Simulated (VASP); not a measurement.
Input of a VASP 6.6.1 run:

Contents of INCAR:

```
SYSTEM = SiO2
ALGO = Normal ; EDIFF = 1E-7
EDIFFG = -0.01 ; ENCUT = 600
GGA = CA ; IBRION = 2
ISIF = 4 ; ISMEAR = 0
KPAR = 4 ; LASPH = .TRUE.
LCHARG = .FALSE. ; LREAL = .FALSE.
LWAVE = .FALSE. ; NELM = 80
NSW = 40 ; PREC = Accurate
SIGMA = 0.03
```

File KPOINTS:

```
k-points
0
G
  6 6 5
  0 0 0
```

POSCAR

```
SiO2                                    
1.0
    4.8304330553     -0.0000000000      0.0000000000
   -2.4152165277      4.1832777372      0.0000000000
    0.0000000000     -0.0000000000      5.3296209124
  Si              O             
     3     6
Direct
     0.5361353412048434    0.0000000000000000    0.3333333332999970
     1.0000000000000000    0.5361353412048434    0.6666666667000030
     0.4638646587951565    0.4638646587951565    0.0000000000000000
     0.1336898829254788    0.4110253287433281    0.8885982588750425
     0.5889746712566718    0.7226645541821508    0.2219315921750394
     0.2773354458178492    0.8663101170745212    0.5552649255750455
     0.4110253287433281    0.1336898829254788    0.1114017411249576
     0.7226645541821508    0.5889746712566718    0.7780684078249605
     0.8663101170745212    0.2773354458178492    0.4447350744249547
```

Potentials or basis: VASP PAW LDA potentials, release 64 (Si, O).

Command:

```console
$ cat potpaw_LDA.64/Si/POTCAR potpaw_LDA.64/O/POTCAR > POTCAR
$ mpirun -np 4 vasp_std > vasp.out
```

Problem. Predict the band gap on the k mesh.

Solution. 5.89 eV, indirect (least direct gap 6.16 eV).

Problem. Predict the energy gained by relaxing.

Solution. 2.7 meV/atom.

Final structure:
```
Si O
1.0
     4.82519    0.00000    0.00000
    -2.41259    4.17874    0.00000
     0.00000    0.00000    5.34121
Si O
3 6
Direct
  0.53931 0.00000 0.33333
  0.00000 0.53931 0.66667
  0.46069 0.46069 0.00000
  0.12685 0.40929 0.89241
  0.59071 0.71756 0.22574
  0.28244 0.87315 0.55908
  0.40929 0.12685 0.10759
  0.71756 0.59071 0.77426
  0.87315 0.28244 0.44092
```

Caveat: an odd mesh through Γ misses points on the zone boundary, where band edges often lie.

Cost: the LDA relaxation behind this (9 atoms in its input) needed 4.3 min on 4 MPI ranks of AMD EPYC 7R13 (Zen 3). The host was shared, so the time is rough.
